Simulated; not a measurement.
## What a change of settings does: Zr$_{2}$Cu

First run: DFT, PBEsol, PAW with the program's default frozen-core files, scalar-relativistic.

Command: `dft run input.yaml --threads 1 --pin off --max-ram 3072MiB --backend cpu --events-out ev --progress --plain --runs-dir out` It took 86 s on 1 thread of Arm Neoverse V1, on a shared host, peak memory 0.95 GiB.

```yaml
crystal:
  lattice:
    - [-1.6108360691, 1.6108360691, 5.5890778568]
    - [1.6108360691, -1.6108360691, 5.5890778568]
    - [1.6108360691, 1.6108360691, -5.5890778568]
  atoms:
    - { symbol: Zr, position: [0.2735572026, 0.2735572026, -0.21] }
    - { symbol: Zr, position: [0.65372506, 0.65372506, 0.0] }
    - { symbol: Cu, position: [0.0727177374, 0.0727177374, 0.21] }
kpoints:
  mp_grid: { grid: [13, 13, 13] }
scf:
  occupations: { method: fermi_dirac, width: 0.05 }
hamiltonian:
  xc: pbesol
  pseudopotentials: { kind: paw, partial_waves: polarizable }
output:
  forces: true
  stress: true
  eigenvalues: true
```

The cell is Materials Project entry mp-193, used as a structure alone.

This run: one bond, the shortest of the undistorted cell, set to 1.655 Å, partial waves polarizable.

It converges in 9 SCF iterations at a pressure of 39.4 GPa, largest force 28.019 eV/Å, cutoff 420 eV.

The input is then changed:

```diff
   occupations: { method: fermi_dirac, width: 0.05 }
+  algorithm: density_mixing
 hamiltonian:
   eigenvalues: true
+  write_density: true
+  write_potential: true
+  elf: true
+  volumetric_format: npy
```

Problem. Predict the outcome of the changed run.

Solution. It converges in 9 SCF iterations at a pressure of 39.4 GPa, largest force 28.019 eV/Å, cutoff 420 eV, free energy 0.0 meV/atom against the first run's.
